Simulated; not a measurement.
An input for the program (AgO):

Contents of input.yaml:

```yaml
crystal:
  lattice:
    - [0.0, 2.408, 2.408]
    - [2.408, 0.0, 2.408]
    - [2.408, 2.408, 0.0]
  atoms:
    - { symbol: Ag, position_ang: [0.0, 0.0, 0.0] }
    - { symbol: O, position_ang: [3.612, 3.612, 3.612] }
kpoints:
  mp_grid: { grid: [10, 10, 10] }
  band_path:
    path:
      - [0.0, 0.0, 0.0]
      - [0.5, 0.0, 0.5]
      - [0.5, 0.25, 0.75]
      - [0.375, 0.375, 0.75]
      - [0.0, 0.0, 0.0]
      - [0.5, 0.5, 0.5]
      - [0.625, 0.25, 0.625]
      - [0.5, 0.25, 0.75]
    npoints: 8
scf:
  occupations: { method: fermi_dirac, width: 0.01 }
hamiltonian:
  xc: revpbe
  dispersion: d3bj
  pseudopotentials: { kind: all_electron, datasets: crystal }
  hubbard:
    sites: [{ species: Ag, l: d, u_eff: 3.5 }]
    double_counting: fll
    projectors: augmentation-sphere
output:
  forces: true
  stress: true
  eigenvalues: true
  elf: true
  volumetric_format: npy
basis:
  xc_grid: 1
```

Potentials or basis: all-electron PAW datasets made for the crystal.

Launch:

```sh
$ dft run input.yaml --threads 1 --pin off --max-ram 2560MiB --backend cpu --events-out ev --progress --plain --runs-dir out
```

How does this run end?

The run stopped without a result. It printed:

Output:

```text
Error: hamiltonian.pseudopotentials.datasets: crystal, beside a feature not held to (output.elf: true, beside hamiltonian.hubbard) — the datasets of this kind: all_electron run are made for its crystal, and no such run has been held to what stands beside, or a reason given rules it out; change each as told or leave it out, or set another kind (and leave the keys of all_electron out)
```

Run time: the revPBE+D3(BJ)+U band structure behind this (2 atoms in its input) lasted 0.5 s of wall time on one thread of Intel Xeon 6975P-C (Granite Rapids), with a peak memory of 0.19 GiB. The host was shared with other jobs. The program was a development build.
